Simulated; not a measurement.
# Zone-centre phonons of HfO2 at 15 GPa: input and output

Theory: DFT PBEsol, scalar-relativistic, plane waves, PAW.

Launched with:
```bash
dft run input.yaml --threads 1 --pin off --max-ram 3072MiB --backend cpu --events-out ev --progress --plain --runs-dir out
```

Input (bare energies are in eV):
```yaml
crystal:
  lattice:
    - [0.0, 2.4794701493, 2.4794701493]
    - [2.4794701493, 0.0, 2.4794701493]
    - [2.4794701493, 2.4794701493, 0.0]
  atoms:
    - { symbol: Hf, position: [0.0, 0.0, 0.0] }
    - { symbol: O, position: [0.25, 0.25, 0.25] }
    - { symbol: O, position: [0.75, 0.75, 0.75] }
basis:
  ecutwfc: 420
kpoints:
  mp_grid: { grid: [8, 8, 8] }
hamiltonian:
  xc: pbesol
scf:
  occupations: { method: fixed }
output:
  eigenvalues: true
phonons:
  method: dfpt
  dielectric: true
  rigid_motions: translations
  eigenvectors: true
```

Results section of the output:
```
--- Phonons (Γ-DFPT): 2 representative perturbations + reference, on 95 of 512 k-points (Σ response iterations 8) ---
  k mesh reduced under 4 symmetry operations, with k and −k counted as one. Each operation leaves every solved perturbation unchanged. A smaller set is not considered because the run solves the response ...
  ASR residual: 2.054e-5 → 0.000e0 eV/Å²; symmetrization residual: 1.001e-6 eV/Å²
  ASR residual per site (eV/Å²): 8.41e-6 2.05e-5 2.05e-5
  Γ frequencies (cm⁻¹): 0.00 0.00 0.00 286.97 286.97 286.97 625.77 625.77 625.77
  ε∞ (high-frequency dielectric tensor):
        5.365531    -0.000000    -0.000000
        0.000000     5.365531     0.000000
       -0.000000    -0.000000     5.365531
  ε⁰ (static dielectric tensor: ions relaxed, cell fixed):
       27.907495    -0.000000     0.000000
       -0.000000    27.907495    -0.000000
        0.000000    -0.000000    27.907495
  ε⁰ − ε∞ (ionic part):
       22.541965    -0.000000     0.000000
       -0.000000    22.541965    -0.000000
        0.000000    -0.000000    22.541965
  softest optical mode at Γ: 286.97 cm⁻¹; the repairs (sum rule, projections) moved no ω² at Γ by more than (0.71 cm⁻¹)²
  Born effective charges Z* (e; rows j = field, columns β = displacement):
    site 0:
         5.58636   -0.00000    0.00000
         0.00000    5.58636    0.00000
        -0.00000   -0.00000    5.58636
    site 1:
        -2.79318    0.00000   -0.00000
        -0.00000   -2.79318   -0.00000
         0.00000    0.00000   -2.79318
    site 2:
        -2.79318    0.00000   -0.00000
        -0.00000   -2.79318   -0.00000
        -0.00000    0.00000   -2.79318
  Z* charge neutrality: 3.656e-5 e pre-enforcement
  k-mesh period / interband length: 28.1 Å / 1.33 Å = 21.05 at k = (0.0000, 0.0000, 0.0000), direct gap 4.562 eV — 14 or more, which is no proof of convergence
  optical modes at Γ without the LO–TO term, one row a degenerate level:
      ω (cm⁻¹) modes IR ((D/Å)²/amu)
        286.97      3            79.6038
        625.77      3             0.0000
  optical modes at Γ + LO–TO along q̂ = [1.0000, 0.0000, 0.0000]:
      ω (cm⁻¹) modes IR ((D/Å)²/amu)
        286.97      2            53.0692
        625.77      3             0.0000
        654.47      1            26.5346
  optical modes at Γ + LO–TO along q̂ = [0.0000, 1.0000, 0.0000]:
      ω (cm⁻¹) modes IR ((D/Å)²/amu)
        286.97      2            53.0692
        625.77      3             0.0000
        654.47      1            26.5346
  optical modes at Γ + LO–TO along q̂ = [0.0000, 0.0000, 1.0000]:
      ω (cm⁻¹) modes IR ((D/Å)²/amu)
        286.97      2            53.0692
        625.77      3             0.0000
        654.47      1            26.5346
```

The run took 38 s on 1 thread of Arm Neoverse V1, with other jobs on the host, peak memory 0.56 GiB.

Spin–orbit coupling is left out, which matters for heavy elements. Other phases may be more stable at this pressure.

This fluorite-type form isn't the usual stable structure of the compound at low pressure.